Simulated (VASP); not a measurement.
# WO3 (P6/mmm) in VASP: a series of runs

One crystal, WO3, is run at these levels: PBEsol; tasks: atomic charges, electron localisation function.

All numbers are computed with VASP 6.6.1; they aren't measurements. Logs are shortened: lines on timing, memory, paths and dates and some standing lists are left out, and cuts for length are marked.

**1. The structure**

The structure is hexagonal, space group P6/mmm (No. 191). Conventional cell: a = 7.298 Å, b = 7.298 Å, c = 3.899 Å, α = 90.00°, β = 90.00°, γ = 120.00°. Around W (site symmetry mmm) lie 6 O at 1.89 to 1.95 Å. O (site symmetry mm2) is surrounded by 2 W at 1.89 Å. Around O (site symmetry mmm) lie 2 W at 1.95 Å.

**2. Atomic charges, PBEsol**

INCAR

```
SYSTEM = WO3
  PREC = Accurate
  ENCUT = 520
  EDIFF = 1E-7
  ISMEAR = 0
  SIGMA = 0.02
  LREAL = .False.
  LASPH = .True.
  NELM = 100
  ALGO = Normal
  ISIF = 2
  LWAVE = .False.
  LCHARG = .True.
  GGA = PS
  LORBIT = 11
  LELF = .True.
  LVHAR = .True.
```

KPOINTS

```
regular mesh
0
Gamma
  3 3 5
  0 0 0
```

POSCAR

```
WO3
1.0
    7.2980000000      0.0000000000      0.0000000000
   -3.6490000000      6.3202533968      0.0000000000
    0.0000000000      0.0000000000      3.8990000000
W O
3 9
Direct
    0.0000000000      0.5000000000      0.0000000000
    0.5000000000      0.5000000000      0.0000000000
    0.5000000000      0.0000000000      0.0000000000
    0.4240000000      0.2120000000      0.0000000000
    0.2120000000      0.7880000000      0.0000000000
    0.7880000000      0.5760000000      0.0000000000
    0.5760000000      0.7880000000      0.0000000000
    0.7880000000      0.2120000000      0.0000000000
    0.2120000000      0.4240000000      0.0000000000
    0.0000000000      0.5000000000      0.5000000000
    0.5000000000      0.5000000000      0.5000000000
    0.5000000000      0.0000000000      0.5000000000
```

Potentials or basis: VASP PAW PBE potentials, release 64 (W_sv, O).

Launch:

```console
> cat potpaw_PBE.64/W_sv/POTCAR potpaw_PBE.64/O/POTCAR > POTCAR
> mpirun -np 1 vasp_std > vasp.out
```

OUTCAR:

```text
SYSTEM = WO3
   PREC = Accurate
   ENCUT = 520
   EDIFF = 1E-7
   ISMEAR = 0
   LREAL = .False.
   LASPH = .True.
   NELM = 100
   ISIF = 2
   GGA = PS
   LORBIT = 11

 ion  position               nearest neighbor table
   1  0.000  0.500  0.000-   5 1.89   8 1.89   6 1.89   9 1.89  10 1.95  10 1.95
   2  0.500  0.500  0.000-   4 1.89   7 1.89   6 1.89   9 1.89  11 1.95  11 1.95
   3  0.500  0.000  0.000-   5 1.89   8 1.89   7 1.89   4 1.89  12 1.95  12 1.95
   4  0.424  0.212  0.000-   2 1.89   3 1.89
   5  0.212  0.788  0.000-   1 1.89   3 1.89
   6  0.788  0.576  0.000-   2 1.89   1 1.89
   7  0.576  0.788  0.000-   2 1.89   3 1.89
   8  0.788  0.212  0.000-   1 1.89   3 1.89
   9  0.212  0.424  0.000-   2 1.89   1 1.89
  10  0.000  0.500  0.500-   1 1.95   1 1.95
  11  0.500  0.500  0.500-   2 1.95   2 1.95
  12  0.500  0.000  0.500-   3 1.95   3 1.95

  LATTYP: Found a hexagonal cell.
 ALAT       =     7.2980000000
 C/A-ratio  =     0.5342559605

  Lattice vectors:

 A1 = (   7.2980000000,   0.0000000000,   0.0000000000)
 A2 = (  -3.6490000000,   6.3202533968,   0.0000000000)
 A3 = (   0.0000000000,   0.0000000000,   3.8990000000)

Analysis of symmetry for initial positions (statically):
=====================================================================
 Subroutine PRICEL returns:
 Original cell was already a primitive cell.

 Routine SETGRP: Setting up the symmetry group for a
 hexagonal supercell.

 Subroutine GETGRP returns: Found 24 space group operations
 (whereof 24 operations were pure point group operations)
 out of a pool of 24 trial point group operations.

The static configuration has the point symmetry D_6h.

Analysis of symmetry for dynamics (positions and initial velocities):
=====================================================================
 Subroutine PRICEL returns:
 Original cell was already a primitive cell.

 Routine SETGRP: Setting up the symmetry group for a
 hexagonal supercell.

 Subroutine GETGRP returns: Found 24 space group operations
 (whereof 24 operations were pure point group operations)
 out of a pool of 24 trial point group operations.

The dynamic configuration has the point symmetry D_6h.

 Subroutine INISYM returns: Found 24 space group operations
 (whereof 24 operations are pure point group operations),
 and found     1 'primitive' translations

----------------------------------------------------------------------------------------

                                     Primitive cell

  volume of cell :     179.8422

  direct lattice vectors                    reciprocal lattice vectors
     7.298000000  0.000000000  0.000000000     0.137023842  0.079110752  0.000000000
    -3.649000000  6.320253397  0.000000000     0.000000000  0.158221504  0.000000000
     0.000000000  0.000000000  3.899000000     0.000000000  0.000000000  0.256476019

  length of vectors
     7.298000000  7.298000000  3.899000000     0.158221504  0.158221504  0.256476019

  position of ions in fractional coordinates (direct lattice)
     0.000000000  0.500000000  0.000000000
     0.500000000  0.500000000  0.000000000
     0.500000000  0.000000000  0.000000000
     0.424000000  0.212000000  0.000000000
     0.212000000  0.788000000  0.000000000
     0.788000000  0.576000000  0.000000000
     0.576000000  0.788000000  0.000000000
     0.788000000  0.212000000  0.000000000
     0.212000000  0.424000000  0.000000000
     0.000000000  0.500000000  0.500000000
     0.500000000  0.500000000  0.500000000
     0.500000000  0.000000000  0.500000000

  ion indices of the primitive-cell ions
   primitive index   ion index
                 1           1
                 2           2
                 3           3
                 4           4
                 5           5
                 6           6
                 7           7
                 8           8
                 9           9
                10          10
                11          11
                12          12

----------------------------------------------------------------------------------------

 KPOINTS: regular mesh

Automatic generation of k-mesh.
 Grid dimensions read from file:
 generate k-points for:    3    3    5

 Generating k-lattice:

  Cartesian coordinates                     Fractional coordinates (reciprocal lattice)
     0.045674614  0.026370251  0.000000000     0.333333333  0.000000000  0.000000000
     0.000000000  0.052740501  0.000000000     0.000000000  0.333333333  0.000000000
     0.000000000  0.000000000  0.051295204     0.000000000  0.000000000  0.200000000

  Length of vectors
     0.052740501  0.052740501  0.051295204

  Shift w.r.t. Gamma in fractional coordinates (k-lattice)
     0.000000000  0.000000000  0.000000000

 Subroutine IBZKPT returns following result:
 ===========================================

 Found      9 irreducible k-points:

 Following reciprocal coordinates:
            Coordinates               Weight
  0.000000  0.000000  0.000000      1.000000
  0.333333  0.000000  0.000000      6.000000
  0.333333  0.333333  0.000000      2.000000
  0.000000  0.000000  0.200000      2.000000
  0.333333  0.000000  0.200000     12.000000
  0.333333  0.333333  0.200000      4.000000
  0.000000  0.000000  0.400000      2.000000
  0.333333  0.000000  0.400000     12.000000
  0.333333  0.333333  0.400000      4.000000
   k-points           NKPTS =      9   k-points in BZ     NKDIM =      9   number of bands    NBANDS=     57
   number of dos      NEDOS =    301   number of ions     NIONS =     12
   total plane-waves  NPLWV =  87480
   dimension x,y,z NGX =    54 NGY =   54 NGZ =   30
   dimension x,y,z NGXF=   108 NGYF=  108 NGZF=   60
   ions per type =               3   9
   NGX,Y,Z   is equivalent  to a cutoff of  12.30, 12.30, 12.79 a.u.
   NGXF,Y,Z  is equivalent  to a cutoff of  24.60, 24.60, 25.58 a.u.
 SYSTEM =  WO3
   PREC   = accura    normal or accurate (medium, high low for compatibility)
   ISTART =      0    job   : 0-new  1-cont  2-samecut
   ICHARG =      2    charge: 1-file 2-atom 10-const
   ISPIN  =      1    spin polarized calculation?
   LNONCOLLINEAR =      F non collinear calculations
   LSORBIT =      F    spin-orbit coupling
   LASPH  =      T    aspherical Exc in radial PAW
   ENCUT  =  520.0 eV  38.22 Ry    6.18 a.u.  13.57 13.57  7.25*2*pi/ulx,y,z
   NELM   =    100;   NELMIN=  2; NELMDL= -5     # of ELM steps
   EDIFF  = 0.1E-06   stopping-criterion for ELM
   LREAL  =      F    real-space projection
[... 7 lines left out ...]
   TEBEG  =    0.0;   TEEND  =   0.0 temperature during run
   PSTRESS=    0.0 pullay stress
   NELECT =      96.0000    total number of electrons
   NUPDOWN=      -1.0000    fix difference up-down
   EMIN   =  10.00;   EMAX   =-10.00  energy-range for DOS
   EFERMI =   0.00;   METHOD = LEGACY
   ISMEAR =     0;   SIGMA  =   0.02  broadening in eV -4-tet -1-fermi 0-gaus
   EFERMI_NEDOS =   21; number of points for ismear=-14 and -15
   IALGO  =     38    algorithm
   IMIX   =      4    mixing-type and parameters
     AMIX     =   0.40;   BMIX     =  1.00
     AMIX_MAG =   1.60;   BMIX_MAG =  1.00
  volume/ion in A,a.u.               =      14.99       101.14
  Fermi-wavevector in a.u.,A,eV,Ry     =   1.328010  2.509575 23.995382  1.763611
  Thomas-Fermi vector in A             =   2.457280
   LORBIT       =     11    0 simple, 1 ext, 2 COOP (PROOUT), +10 PAW based schemes
   GGA     = PS    functional components
   LHFCALC =     F    Hartree Fock is set to
   AEXX    =    0.0000 exact exchange contribution
   IVDW    =     0    specifies the selected vdW correction
   LEPSILON=     F    determine dielectric tensor
   LRPA    =     F    only Hartree local field effects (RPA)
 non-spin polarized calculation
 Gauss-broadening in eV      SIGMA  =   0.02
  energy-cutoff  :      520.00
  volume of cell :      179.84
 maximum number of plane-waves:      4899
 NGX is ok and might be reduce to    54
   NGX = 27   NGY = 27   NGZ = 15

 number of electron      96.0000061 magnetization

 Free energy of the ion-electron system (eV)
  ---------------------------------------------------
  ext. energy  EPLUGINS =         0.00000000
  ---------------------------------------------------
  free energy    TOTEN  =      -113.64474228 eV

  energy without entropy =     -113.64474228  energy(sigma->0) =     -113.64474228

 E-fermi :   0.9214     XC(G=0):  -9.2773

 val. band max:        0.6997624332   @ k =   0.0000   0.0000   0.4000
 cond. band min:       1.3172306244   @ k =   0.0000   0.0000   0.0000
 fundamental gap:      0.6174681912
 Fermi energy:         0.9213709653

 k-point     1 :       0.0000    0.0000    0.0000
  band No.  band energies     occupation
      1     -74.0460      2.00000
      2     -74.0439      2.00000
      3     -74.0439      2.00000
      4     -38.3769      2.00000
      5     -38.3648      2.00000
      6     -38.3648      2.00000
[... 49 lines left out ...]
     56       4.9650      0.00000
     57       5.1265      0.00000

 k-point     2 :       0.3333    0.0000    0.0000
  band No.  band energies     occupation
      1     -74.0456      2.00000
      2     -74.0444      2.00000
      3     -74.0439      2.00000
      4     -38.3683      2.00000
      5     -38.3425      2.00000
      6     -38.3411      2.00000
[... 49 lines left out ...]
     56       4.9288      0.00000
     57       5.0761      0.00000

 k-point     3 :       0.3333    0.3333    0.0000
  band No.  band energies     occupation
      1     -74.0450      2.00000
      2     -74.0450      2.00000
      3     -74.0439      2.00000
      4     -38.3459      2.00000
      5     -38.3388      2.00000
      6     -38.3388      2.00000
[... 49 lines left out ...]
     56       4.7724      0.00000
     57       4.7724      0.00000

 k-point     4 :       0.0000    0.0000    0.2000
  band No.  band energies     occupation
      1     -74.0459      2.00000
      2     -74.0438      2.00000
      3     -74.0438      2.00000
      4     -38.3760      2.00000
      5     -38.3639      2.00000
      6     -38.3639      2.00000
[... 49 lines left out ...]
     56       5.2447      0.00000
     57       5.4789      0.00000

 k-point     5 :       0.3333    0.0000    0.2000
  band No.  band energies     occupation
      1     -74.0454      2.00000
      2     -74.0442      2.00000
      3     -74.0438      2.00000
      4     -38.3674      2.00000
      5     -38.3417      2.00000
      6     -38.3402      2.00000
[... 49 lines left out ...]
     56       5.1828      0.00000
     57       5.2509      0.00000

 k-point     6 :       0.3333    0.3333    0.2000
  band No.  band energies     occupation
      1     -74.0448      2.00000
      2     -74.0448      2.00000
      3     -74.0438      2.00000
      4     -38.3450      2.00000
      5     -38.3379      2.00000
      6     -38.3379      2.00000
[... 49 lines left out ...]
     56       4.8042      0.00000
     57       4.8042      0.00000

 k-point     7 :       0.0000    0.0000    0.4000
  band No.  band energies     occupation
      1     -74.0456      2.00000
      2     -74.0436      2.00000
      3     -74.0436      2.00000
      4     -38.3744      2.00000
      5     -38.3624      2.00000
      6     -38.3624      2.00000
[... 49 lines left out ...]
     56       5.9405      0.00000
     57       5.9405      0.00000

 k-point     8 :       0.3333    0.0000    0.4000
  band No.  band energies     occupation
      1     -74.0452      2.00000
      2     -74.0440      2.00000
      3     -74.0436      2.00000
      4     -38.3659      2.00000
      5     -38.3402      2.00000
      6     -38.3387      2.00000
[... 49 lines left out ...]
     56       5.4354      0.00000
     57       5.9169      0.00000

 k-point     9 :       0.3333    0.3333    0.4000
  band No.  band energies     occupation
      1     -74.0446      2.00000
      2     -74.0446      2.00000
      3     -74.0436      2.00000
      4     -38.3436      2.00000
      5     -38.3364      2.00000
      6     -38.3364      2.00000
[... 49 lines left out ...]
     56       5.4253      0.00000
     57       5.4253      0.00000

------------------------ aborting loop because EDIFF is reached ----------------------------------------

  FORCE on cell =-STRESS in cart. coord.  units (eV):
  Direction    XX          YY          ZZ          XY          YZ          ZX
  --------------------------------------------------------------------------------------
  -------------------------------------------------------------------------------------
  Total        7.0510734      7.0510734    -13.5193234      0.0000000      0.0000000      0.0000000
  in kB       62.8165723     62.8165723   -120.4408893      0.0000000      0.0000000      0.0000000
  external PRESSURE =       1.7307518 kB  Pullay stress =       0.0000000 kB

 VOLUME and BASIS-vectors are now :
 -----------------------------------------------------------------------------
  energy-cutoff  :      520.00
  volume of cell :      179.84
      direct lattice vectors                 reciprocal lattice vectors
     7.298000000  0.000000000  0.000000000     0.137023842  0.079110752  0.000000000
    -3.649000000  6.320253397  0.000000000     0.000000000  0.158221504  0.000000000
     0.000000000  0.000000000  3.899000000     0.000000000  0.000000000  0.256476019

 POSITION                                       TOTAL-FORCE (eV/Angst)
 -----------------------------------------------------------------------------------
     -1.82450      3.16013      0.00000         0.000000      0.000000      0.000000
      1.82450      3.16013      0.00000         0.000000      0.000000      0.000000
      3.64900      0.00000      0.00000         0.000000      0.000000      0.000000
      2.32076      1.33989      0.00000         0.045400      0.026212      0.000000
     -1.32824      4.98036      0.00000         0.045400     -0.026212      0.000000
      3.64900      3.64047      0.00000         0.000000     -0.052424      0.000000
      1.32824      4.98036      0.00000        -0.045400     -0.026212      0.000000
      4.97724      1.33989      0.00000        -0.045400      0.026212      0.000000
      0.00000      2.67979      0.00000         0.000000      0.052424     -0.000000
     -1.82450      3.16013      1.94950         0.000000      0.000000      0.000000
      1.82450      3.16013      1.94950         0.000000      0.000000      0.000000
      3.64900      0.00000      1.94950         0.000000      0.000000      0.000000
 -----------------------------------------------------------------------------------
    total drift:                                0.000000     -0.000000      0.000000

  FREE ENERGIE OF THE ION-ELECTRON SYSTEM (eV)
  ---------------------------------------------------
  free  energy   TOTEN  =      -113.6447422753 eV

  energy  without entropy=     -113.6447422753  energy(sigma->0) =     -113.64474228

 total charge

# of ion       s       p       d       tot
------------------------------------------
    1        2.400   6.575   2.994  11.968
    2        2.400   6.575   2.994  11.968
    3        2.400   6.575   2.994  11.968
    4        1.572   3.504   0.000   5.076
    5        1.572   3.504   0.000   5.076
    6        1.572   3.504   0.000   5.076
    7        1.572   3.504   0.000   5.076
    8        1.572   3.504   0.000   5.076
    9        1.572   3.504   0.000   5.076
   10        1.561   3.463   0.000   5.024
   11        1.561   3.463   0.000   5.024
   12        1.561   3.463   0.000   5.024
--------------------------------------------------
tot         21.314  51.136   8.981  81.431
```

It took 63 s on 1 thread of Intel Xeon 6975P-C (Granite Rapids), shared host; peak memory 0.31 GiB.

Results:

```yaml
Free_energy: -113.6447 eV
Pressure: 0.2 GPa
Largest_force: 0.052 eV/Å
Band_gap_on_the_k_mesh: 0.62 eV, indirect (least direct gap 1.43 eV)
Valence_electrons_inside_the_program's_atomic_spheres: W 11.97; O 5.08, 5.02
```

Forces in eV/Å, atoms in the order of the input:
```
W    0.000  0.000  0.000
W    0.000  0.000  0.000
W    0.000  0.000  0.000
O    0.045  0.026  0.000
O    0.045 -0.026  0.000
O    0.000 -0.052  0.000
O   -0.045 -0.026  0.000
O   -0.045  0.026  0.000
O    0.000  0.052  0.000
O    0.000  0.000  0.000
O    0.000  0.000  0.000
O    0.000  0.000  0.000
```

Stress tensor (GPa, compression positive):
```
  6.28   0.00   0.00
  0.00   6.28   0.00
  0.00   0.00 -12.04
```

Caveat: the PAW data sets were made with another functional, which shifts forces and pressure a little; spin-orbit coupling is left out, which moves the levels of the heavy elements; an odd mesh through Γ misses points on the zone boundary, where band edges often lie. PBEsol gaps usually lie below the measured ones, often by a third to a half.

(Continued in part 2 of 2.)
